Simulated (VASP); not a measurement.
A run of VASP 6.6.1 is set up as follows.

File INCAR:

```
ALGO = Normal
EDIFF = 1E-8
ENCUT = 520
GGA = PE
ISIF = 2
ISMEAR = 0
LASPH = T
LCHARG = F
LEPSILON = T
LREAL = F
LWAVE = F
NELM = 100
PREC = Accurate
SIGMA = 0.01
```

KPOINTS

```
k-points
0
Gamma
  4 4 4
```

The input POSCAR:

```
CsCdF3
1.0
    4.4868106800      0.0000000000      0.0000000000
    0.0000000000      4.4868106800      0.0000000000
    0.0000000000      0.0000000000      4.4868106800
Cs Cd F
1 1 3
Direct
    0.0000000000      0.0000000000      0.0000000000
    0.5000000000      0.5000000000      0.5000000000
    0.0000000000      0.5000000000      0.5000000000
    0.5000000000      0.0000000000      0.5000000000
    0.5000000000      0.5000000000      0.0000000000
```

Potentials or basis: VASP PAW PBE potentials, release 64 (Cs_sv, Cd, F).

Command:

```bash
$ cat potpaw_PBE.64/Cs_sv/POTCAR potpaw_PBE.64/Cd/POTCAR potpaw_PBE.64/F/POTCAR > POTCAR
$ mpirun -np 1 vasp_std > vasp.out
```

Estimate the electronic dielectric tensor (diagonal).

2.63.

Estimate the Born charges (mean of the diagonal).

Cs +1.34; Cd +2.44; F -1.26 e.

What does it give for the band gap on the k mesh?

3.34 eV, indirect (least direct gap 4.44 eV).

Born effective charge tensors (e):
atom 1, Cs
```
1.34 0.00 0.00
0.00 1.34 0.00
0.00 0.00 1.34
```
atom 2, Cd
```
2.44 0.00 0.00
0.00 2.44 0.00
0.00 0.00 2.44
```
atom 3, F
```
-1.71  0.00  0.00
 0.00 -1.03  0.00
 0.00  0.00 -1.03
```
atom 4, F
```
-1.03  0.00  0.00
 0.00 -1.71  0.00
 0.00  0.00 -1.03
```
atom 5, F
```
-1.03  0.00  0.00
 0.00 -1.03  0.00
 0.00  0.00 -1.71
```

Caveat: spin-orbit coupling is left out, which moves the levels of the heavy elements. A k mesh can miss the band edges.

The VASP run behind this (5 atoms in its input) needed 5.4 min (wall time) on one MPI rank of Intel Xeon Platinum 8375C (Ice Lake). The host was shared, so the time is rough.
